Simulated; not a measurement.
## Stress against strain in Sn

```
CELL_PARAMETERS angstrom
-2.91585 2.91585 1.59065
2.91585 -2.91585 1.59065
2.91585 2.91585 -1.59065
ATOMIC_POSITIONS crystal
Sn 0.00000 0.00000 0.00000
Sn 0.75000 0.25000 0.50000
```

Atoms are numbered in the order listed.

The cell is COD entry 1534488, as deposited and not checked against the literature; nothing was relaxed.

No spin–orbit coupling, which matters for the heavy atoms here.

The calculation used DFT, PBE, all-electron LAPW, scalar-relativistic.

The runs use a Γ-centred 15×15×15 k mesh, Fermi–Dirac smearing of 0.05 eV, basis error target 0.5 meV/atom, no spin polarisation.

The strain is applied along the Cartesian axes of the cell as listed (the other components stay zero). Fractional coordinates are held (clamped ions).

σ is the change of stress from the unstrained cell, whose pressure is 2.65 GPa (positive in compression); in σ tension is positive, so slopes are stress–strain coefficients at that pressure. In a metal the k mesh adds noise.

Only quantities that a quadratic follows smoothly over the whole series are listed; rougher ones are left out.

| εxx = εyy | σzz (GPa) | σxx (GPa) |
| --- | --- | --- |
| -0.0300 | -2.78 | -5.09 |
| -0.0100 | -0.88 | -1.48 |
| 0.0000 | 0.00 | 0.00 |
| 0.0100 | 0.79 | 1.33 |
| 0.0200 | 1.39 | 2.59 |
| 0.0300 | 1.86 | 3.75 |

Fit the series and read off the stiffness at zero strain.

Least-squares fits y = p0 + p1 x + p2 x² to the rows give σzz (GPa): p1 = 78.2, p2 = -520; σxx (GPa): p1 = 146, p2 = -740. So C13 + C23 = 78 GPa and C11 + C12 = 146 GPa, for these axes.

One run, at εxx = εyy = -0.0200, is withheld. Predict its row.

The fits give -1.76, -3.23; the run gave -1.79, -3.18.

Cost: 7 timed runs behind this (inputs of 2 atoms) needed 79 to 99 s of wall time each (median 91 s), on one thread of Arm Neoverse V1 (where recorded). Launch command of the longest: `dft run input.yaml --threads 1 --pin off --max-ram 3072MiB --backend cpu --events-out ev --progress --plain --runs-dir out`. Some hosts were shared with other jobs. The program was a development build.
